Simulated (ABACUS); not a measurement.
# MgO2 under changes of volume

One of the cells (9.382 Å³/atom); the others are scaled copies at fixed shape and fractional positions:

```
CELL_PARAMETERS angstrom
4.82861 0.00000 0.00000
0.00000 4.82861 0.00000
0.00000 0.00000 4.82861
ATOMIC_POSITIONS crystal
Mg 0.00000 0.00000 0.00000
Mg 0.50000 0.00000 0.50000
Mg 0.50000 0.50000 0.00000
Mg 0.00000 0.50000 0.50000
O 0.58942 0.91058 0.08942
O 0.91058 0.08942 0.58942
O 0.08942 0.58942 0.91058
O 0.41058 0.41058 0.41058
O 0.58942 0.58942 0.58942
O 0.91058 0.41058 0.08942
O 0.08942 0.91058 0.41058
O 0.41058 0.08942 0.91058
```

The cell is a database's computed one.

| Quantity | Value |
| --- | --- |
| Program | ABACUS 3.10.1 |
| Functional | PBE |
| Potentials or basis | PseudoDojo NC SR 0.4.1 PBE standard |
| Cutoff | 1143 eV |
| Density cutoff | 4572 eV |
| Basis | plane waves |
| k mesh | 6 × 6 × 6 |
| Occupations | fermi-dirac, width 0.05 eV |
| Spin | no spin polarisation |

| volume (Å³/atom) | energy over the lowest point (meV/atom) | pressure (GPa) | gap on the mesh (eV) | largest force (eV/Å) |
| --- | --- | --- | --- | --- |
| 8.819 | 43.56 | 16.5 | 4.29 | 0.306 |
| 9.007 | 26.53 | 12.4 | 4.16 | 0.162 |
| 9.194 | ? | ? | ? | ? |
| 9.382 | 5.77 | 5.4 | 3.92 | 0.099 |
| 9.569 | 1.19 | 2.3 | 3.81 | 0.218 |
| 9.757 | 0.00 | -0.4 | 3.70 | 0.329 |
| 9.945 | 1.98 | -2.9 | 3.60 | 0.437 |

What does the run at 9.194 Å³/atom give?

Energy over the lowest point 14.08 meV/atom; pressure 8.7 GPa; gap on the mesh 4.04 eV; largest force 0.027 eV/Å.

Worked out: A Birch-Murnaghan fit of order 3 (a polynomial in V^(-2/3)) to the other rows has its minimum at 9.73 Å³/atom with B0 = V·E''(V) = 140 GPa and B' = 3.8 at fixed shape and positions, which overstates the stiffness. It gives 14.12 meV/atom at 9.194 Å³/atom, against the run's 14.08, and -dE/dV = 8.8 GPa, against 8.7. A straight line through the other rows of the gap, of slope -5.75 eV per unit of ln V, gives 4.04 eV, against the run's 4.04.

Energies are extrapolated to zero smearing.

A mesh can miss the band edges.

Time and hardware: 7 timed runs behind this (PBE equation of state; inputs of 12 atoms) took 50 to 57 s of wall time each (median 52 s), on 4 MPI ranks of Intel Xeon Platinum 8488C (Sapphire Rapids). Launch command: `OMP_NUM_THREADS=1 mpirun -np 4 abacus > log`. The hosts were shared with other jobs, which can slow a run.
